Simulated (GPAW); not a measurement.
# MgTe (F-43m) in GPAW: settings compared

One crystal, MgTe, is run at these levels: GLLB-SC, PBE; tasks: single point, dielectric tensor, G0W0 quasiparticle levels.

All numbers are computed with GPAW 26.7.0; they aren't measurements. Logs are shortened: lines on timing, memory, paths and dates and some standing lists are left out, and cuts for length are marked. The log counts tension as positive stress, the text compression.

### Step 1. Starting point

Symmetry: F-43m, No. 216, cubic system. The conventional cell has a = 6.464 Å, b = 6.464 Å, c = 6.464 Å, α = 90.00°, β = 90.00°, γ = 90.00°. Around Te (site symmetry -43m) lie 4 Mg at 2.80 Å. Mg (site symmetry -43m) has 4 Te at 2.80 Å as nearest neighbours.

The cell comes from a database or a generator and needn't be the stable form of this composition.

### Step 2. Single point, GLLB-SC

run.py reads:

```python
import spglib
from ase import Atoms
from ase.dft.bandgap import bandgap
from ase.io import read, write
from gpaw import GPAW, PW

atoms = read('MgTe.cif')
cell, positions, numbers = spglib.find_primitive(
    (atoms.cell[:], atoms.get_scaled_positions(), atoms.numbers), symprec=1e-4)
atoms = Atoms(numbers, cell=cell, scaled_positions=positions, pbc=True)

calc = GPAW(mode=PW(600),
            xc='GLLBSC',
            kpts={'size': (6, 6, 6), 'gamma': True},
            occupations={'name': 'fermi-dirac', 'width': 0.05},
            nbands=16,
            maxiter=120,
            txt='gpaw.txt')
atoms.calc = calc
energy = atoms.get_potential_energy()
calc.write('gs.gpw')
write('result.traj', atoms)
print('Fermi level:', round(calc.get_fermi_level(), 4), 'eV')
print(f'Gap: {bandgap(calc)[0]:.4f} eV, direct: {bandgap(calc, direct=True)[0]:.4f} eV')
```

MgTe.cif reads:

```cif
data_MgTe
_cell_length_a 6.46399765
_cell_length_b 6.46399765
_cell_length_c 6.46399765
_cell_angle_alpha 90.00000000
_cell_angle_beta 90.00000000
_cell_angle_gamma 90.00000000
_space_group_name_H-M_alt 'F-43m'
_space_group_name_Hall 'F -4 2 3'
_space_group_IT_number 216
loop_
_space_group_symop_operation_xyz
'x,y,z'
'y,-x,-z'
'-x,-y,z'
'-y,x,-z'
'x,-y,-z'
'y,x,z'
'-x,y,-z'
'-y,-x,z'
'z,x,y'
'-z,y,-x'
'z,-x,-y'
'-z,-y,x'
'-z,x,-y'
'z,y,x'
'-z,-x,y'
'z,-y,-x'
'y,z,x'
'-x,-z,y'
'-y,z,-x'
'x,-z,-y'
'-y,-z,x'
'x,z,y'
'y,-z,-x'
'-x,z,-y'
'x,y+1/2,z+1/2'
'y,-x+1/2,-z+1/2'
'-x,-y+1/2,z+1/2'
'-y,x+1/2,-z+1/2'
'x,-y+1/2,-z+1/2'
'y,x+1/2,z+1/2'
'-x,y+1/2,-z+1/2'
'-y,-x+1/2,z+1/2'
'z,x+1/2,y+1/2'
'-z,y+1/2,-x+1/2'
'z,-x+1/2,-y+1/2'
'-z,-y+1/2,x+1/2'
'-z,x+1/2,-y+1/2'
'z,y+1/2,x+1/2'
'-z,-x+1/2,y+1/2'
'z,-y+1/2,-x+1/2'
'y,z+1/2,x+1/2'
'-x,-z+1/2,y+1/2'
'-y,z+1/2,-x+1/2'
'x,-z+1/2,-y+1/2'
'-y,-z+1/2,x+1/2'
'x,z+1/2,y+1/2'
'y,-z+1/2,-x+1/2'
'-x,z+1/2,-y+1/2'
'x+1/2,y,z+1/2'
'y+1/2,-x,-z+1/2'
'-x+1/2,-y,z+1/2'
'-y+1/2,x,-z+1/2'
'x+1/2,-y,-z+1/2'
'y+1/2,x,z+1/2'
'-x+1/2,y,-z+1/2'
'-y+1/2,-x,z+1/2'
'z+1/2,x,y+1/2'
'-z+1/2,y,-x+1/2'
'z+1/2,-x,-y+1/2'
'-z+1/2,-y,x+1/2'
'-z+1/2,x,-y+1/2'
'z+1/2,y,x+1/2'
'-z+1/2,-x,y+1/2'
'z+1/2,-y,-x+1/2'
'y+1/2,z,x+1/2'
'-x+1/2,-z,y+1/2'
'-y+1/2,z,-x+1/2'
'x+1/2,-z,-y+1/2'
'-y+1/2,-z,x+1/2'
'x+1/2,z,y+1/2'
'y+1/2,-z,-x+1/2'
'-x+1/2,z,-y+1/2'
'x+1/2,y+1/2,z'
'y+1/2,-x+1/2,-z'
'-x+1/2,-y+1/2,z'
'-y+1/2,x+1/2,-z'
'x+1/2,-y+1/2,-z'
'y+1/2,x+1/2,z'
'-x+1/2,y+1/2,-z'
'-y+1/2,-x+1/2,z'
'z+1/2,x+1/2,y'
'-z+1/2,y+1/2,-x'
'z+1/2,-x+1/2,-y'
'-z+1/2,-y+1/2,x'
'-z+1/2,x+1/2,-y'
'z+1/2,y+1/2,x'
'-z+1/2,-x+1/2,y'
'z+1/2,-y+1/2,-x'
'y+1/2,z+1/2,x'
'-x+1/2,-z+1/2,y'
'-y+1/2,z+1/2,-x'
'x+1/2,-z+1/2,-y'
'-y+1/2,-z+1/2,x'
'x+1/2,z+1/2,y'
'y+1/2,-z+1/2,-x'
'-x+1/2,z+1/2,-y'
loop_
_atom_site_label
_atom_site_type_symbol
_atom_site_symmetry_multiplicity
_atom_site_Wyckoff_symbol
_atom_site_fract_x
_atom_site_fract_y
_atom_site_fract_z
_atom_site_occupancy
Te1 Te 4 d 0.2500000000 0.2500000000 0.7500000000 1
Mg1 Mg 4 a 0.0000000000 0.0000000000 0.0000000000 1
```

Potentials or basis: the program's PAW data sets (release 1.2.1) made for this functional, pw.

Command:

```sh
> OMP_NUM_THREADS=1 python run.py
```

gpaw.txt:

```text
___ ___ ___ _ _ _
 |   |   |_  | | | |
 | | | | | . | | | |
 |__ |  _|___|_____|  26.7.0
 |___|_|

Input parameters:
  kpts: {gamma: True,
         size: (6, 6, 6)}
  maxiter: 120
  mode: {ecut: 600.0,
         name: pw}
  nbands: 16
  occupations: {name: fermi-dirac,
                width: 0.05}
  xc: GLLBSC

System changes: positions, numbers, cell, pbc, initial_charges, initial_magmoms

Initialize ...

species:
  Te:
    name:    Tellurium
    Z:       52.0
    valence: 6
    core:    46
    charge:  0.0  # [|e|]
    compensation charges:
      type: gauss
      rc: 0.36  # [Å]
      lmax: 2
    cutoffs:
      filter: 2.09  # [Å]
      core: 3.17  # [Å]
    projectors
    | kind |    occ | energy [eV] | rcut [Å] |
    |------|--------|-------------|----------|
    |   5s |  2.000 |     -17.259 |    1.180 |
    |   5p |  4.000 |      -8.515 |    1.196 |
    |    s |        |       9.952 |    1.180 |
    |    p |        |      18.697 |    1.196 |
    |    d |        |       0.000 |    1.238 |

    Using partial waves for Te as LCAO basis

  Mg:
    name:    Magnesium
    Z:       12.0
    valence: 10
    core:    2
    charge:  0.0  # [|e|]
    compensation charges:
      type: gauss
      rc: 0.33  # [Å]
      lmax: 2
    cutoffs:
      filter: 1.86  # [Å]
      core: 0.54  # [Å]
    projectors
    | kind |    occ | energy [eV] | rcut [Å] |
    |------|--------|-------------|----------|
    |   2s |  2.000 |     -81.998 |    1.090 |
    |   3s |  2.000 |      -6.877 |    1.090 |
    |   2p |  6.000 |     -48.239 |    1.085 |
    |   3p |  0.000 |      -3.605 |    1.085 |
    |    d |        |       0.000 |    1.037 |

    Using partial waves for Mg as LCAO basis

Reference energy: -190148.870962  # eV

Spin-paired calculation

Convergence criteria:
 Maximum [total energy] change in last 3 cyles: 0.0005 eV / valence electron
 Maximum integral of absolute [dens]ity change: 0.0001 electrons / valence electron
 Maximum integral of absolute [eigenst]ate change: 4e-08 eV^2 / valence electron
 Maximum number of scf [iter]ations: 120
 (Square brackets indicate name in SCF output, whereas a 'c' in
 the SCF output indicates the quantity has converged.)

Symmetries present (total): 24

  ( 1  0  0)  ( 1  0  0)  ( 1  0 -1)  ( 1  0 -1)  ( 1 -1  0)  ( 1 -1  0)
  ( 0  1  0)  ( 0  0  1)  ( 0  1 -1)  ( 0  0 -1)  ( 0 -1  1)  ( 0 -1  0)
  ( 0  0  1)  ( 0  1  0)  ( 0  0 -1)  ( 0  1 -1)  ( 0 -1  0)  ( 0 -1  1)

  ( 0  1  0)  ( 0  1  0)  ( 0  1 -1)  ( 0  1 -1)  ( 0  0  1)  ( 0  0  1)
  ( 1  0  0)  ( 0  0  1)  ( 1  0 -1)  ( 0  0 -1)  ( 1  0  0)  ( 0  1  0)
  ( 0  0  1)  ( 1  0  0)  ( 0  0 -1)  ( 1  0 -1)  ( 0  1  0)  ( 1  0  0)

  ( 0  0 -1)  ( 0  0 -1)  ( 0 -1  1)  ( 0 -1  1)  ( 0 -1  0)  ( 0 -1  0)
  ( 1  0 -1)  ( 0  1 -1)  ( 1 -1  0)  ( 0 -1  0)  ( 1 -1  0)  ( 0 -1  1)
  ( 0  1 -1)  ( 1  0 -1)  ( 0 -1  0)  ( 1 -1  0)  ( 0 -1  1)  ( 1 -1  0)

  (-1  1  0)  (-1  1  0)  (-1  0  1)  (-1  0  1)  (-1  0  0)  (-1  0  0)
  (-1  0  1)  (-1  0  0)  (-1  1  0)  (-1  0  0)  (-1  1  0)  (-1  0  1)
  (-1  0  0)  (-1  0  1)  (-1  0  0)  (-1  1  0)  (-1  0  1)  (-1  1  0)

216 k-points: 6 x 6 x 6 Monkhorst-Pack grid + [1/12,1/12,1/12]
16 k-points in the irreducible part of the Brillouin zone
       k-points in crystal coordinates                weights
   0:     0.00000000    0.00000000    0.00000000          1/216
   1:     0.16666667    0.16666667    0.00000000          6/216
   2:     0.16666667    0.16666667    0.16666667          8/216
   3:     0.33333333    0.16666667    0.16666667         12/216
   4:     0.33333333    0.33333333   -0.33333333         12/216
   5:     0.33333333    0.33333333    0.00000000          6/216
   6:     0.33333333    0.33333333    0.16666667         24/216
   7:     0.33333333    0.33333333    0.33333333          8/216
   8:     0.50000000    0.33333333   -0.33333333         24/216
   9:     0.50000000    0.33333333   -0.16666667         12/216
          ...
  15:     0.50000000    0.50000000    0.50000000          4/216

Wave functions: Plane wave expansion
  Cutoff energy: 600.000 eV
  Number of coefficients (min, max): 2229, 2285
  Pulay-stress correction: 0.000000 eV/Ang^3 (de/decut=0.000000)
  Using FFTW library
  ScaLapack parameters: grid=1x1, blocksize=None
  Wavefunction extrapolation:
    Improved wavefunction reuse through dual PAW basis

Occupation numbers: Fermi-Dirac:
  width: 0.0500  # eV

Eigensolver
   Davidson(niter=2)

Densities:
  Coarse grid: 27*27*27 grid
  Fine grid: 54*54*54 grid
  Total Charge: 0.000000

Density mixing:
  Method: separate
  Backend: msr1
  Linear mixing parameter: 0.05
  old densities: 10
  Width of damping distribution: 1.1
  Damping of long wavelength oscillations: 20

Hamiltonian:
  XC and Coulomb potentials evaluated on a 54*54*54 grid
  Using the GLLBSC Exchange-Correlation functional
  External potential:
    NoExternalPotential

XC parameters: GLLBSC functional being used consists of
  -----------------------------------------------------------------------
  | Weight | Module     | Description                                   |
  -----------------------------------------------------------------------
  |  1.000 | SCREENING  | GGA_X_PBE_SOL with 2 nearest neighbor stencil |
  |  1.000 | RESPONSE   | eps=0.0500 eV                                 |
  |  1.000 | XC         | GGA_C_PBE_SOL with 2 nearest neighbor stencil |
  -----------------------------------------------------------------------

Number of atoms: 2
Number of atomic orbitals: 12
Number of bands in calculation: 16
Number of valence electrons: 16
Bands to converge: occupied

... initialized

Initializing position-dependent things.

Density initialized from atomic densities
Creating initial wave functions:
  12 bands from LCAO basis set
  4 bands from random numbers

                      Te

       Mg

Atomic positions and initial magnetic moments

Positions:
   0 Te     4.847998    4.847998    4.847998    ( 0.0000,  0.0000,  0.0000)
   1 Mg     0.000000    0.000000    0.000000    ( 0.0000,  0.0000,  0.0000)

Unit cell:
           periodic     x           y           z      points  spacing
  1. axis:    yes    0.000000    3.231999    3.231999    27     0.1382
  2. axis:    yes    3.231999    0.000000    3.231999    27     0.1382
  3. axis:    yes    3.231999    3.231999    0.000000    27     0.1382

  Lengths:   4.570737   4.570737   4.570737
  Angles:   60.000000  60.000000  60.000000

Effective grid spacing dv^(1/3) = 0.1508

iter:   1    -7.420409
iter:   2    -8.260990   -0.54  -1.23
iter:   3    -8.301869   -1.44  -1.15
iter:   4    -7.860203   -1.87  -1.06
iter:   5    -7.453793   -2.09  -1.22
iter:   6    -7.302351   -2.57  -1.54
iter:   7    -7.277999   -2.47  -1.99
iter:   8    -7.299985   -3.17  -1.91
iter:   9    -7.286306   -4.16  -1.83
iter:  10    -7.274753   -2.72  -1.68
iter:  11    -7.330887   -2.63  -1.98
iter:  12    -7.297183   -3.64  -1.90
iter:  13    -7.268311   -3.12  -1.81
iter:  14    -7.327946   -3.04  -2.14
iter:  15    -7.286044   -3.05  -2.06
iter:  16    -7.265889   -4.62  -2.30
iter:  17    -7.335059   -4.59  -2.27
iter:  18    -7.344517   -4.68  -2.45
iter:  19    -7.362996   -5.06  -2.66
iter:  20    -7.367020   -5.63  -3.47
iter:  21    -7.365430c  -6.14  -3.71
iter:  22    -7.365217c  -6.85  -4.46c
iter:  23    -7.365403c  -7.67c -4.85c

Converged after 23 iterations.

Dipole moment: (4.248290, 4.248290, 4.248290) |e|*Ang

Energy contributions relative to reference atoms: (reference = -190148.870962)

Kinetic:        +22.925135
Potential:      -19.679699
External:        +0.000000
XC:              -9.713923
Entropy (-ST):   -0.000000
Local:           -0.896917
SIC:             +0.000000
--------------------------
Free energy:     -7.365403
Extrapolated:    -7.365403

GLLBSC response reference energy: 0.92332 eV (from HOMO)

Showing only first 2 kpts
 Kpt  Band  Eigenvalues  Occupancy
  0     6      0.92325    2.00000
  0     7      0.92325    2.00000
  0     8      3.98109    0.00000
  0     9      6.72718    0.00000

  1     6      0.57559    2.00000
  1     7      0.57559    2.00000
  1     8      5.21154    0.00000
  1     9      5.93881    0.00000

Fermi level: 2.18105

Gap: 3.058 eV
Transition (v -> c):
  (s=0, k=0, n=7, [0.00, 0.00, 0.00]) -> (s=0, k=0, n=8, [0.00, 0.00, 0.00])
No difference between direct/indirect transitions
Writing to gs.gpw (mode='')
```

Wall time 29 s (1 thread of Arm Neoverse V1, shared host); peak memory 0.17 GiB.

What came out:

```yaml
Band_gap_on_the_k_mesh_Kohn-Sham_part_alone: 3.06 eV, direct
```

Levels at points of the mesh, in eV from the valence-band top:
```
           k point  band 6  band 7  band 8  band 9  band 10  band 11
(0.00, 0.00, 0.00)    0.00    0.00    0.00    3.06     5.80     5.80
(0.50, 0.50, 0.00)   -2.84   -1.13   -1.13    3.11     3.94    10.14
(0.50, 0.50, 0.50)   -3.04   -0.40   -0.40    3.76     5.80     5.80
```

Caveat: a model potential gives levels but no total energy; spin-orbit coupling is left out, which moves the levels of the heavy elements. A k mesh can miss the band edges.

[end of part 1 of 3]
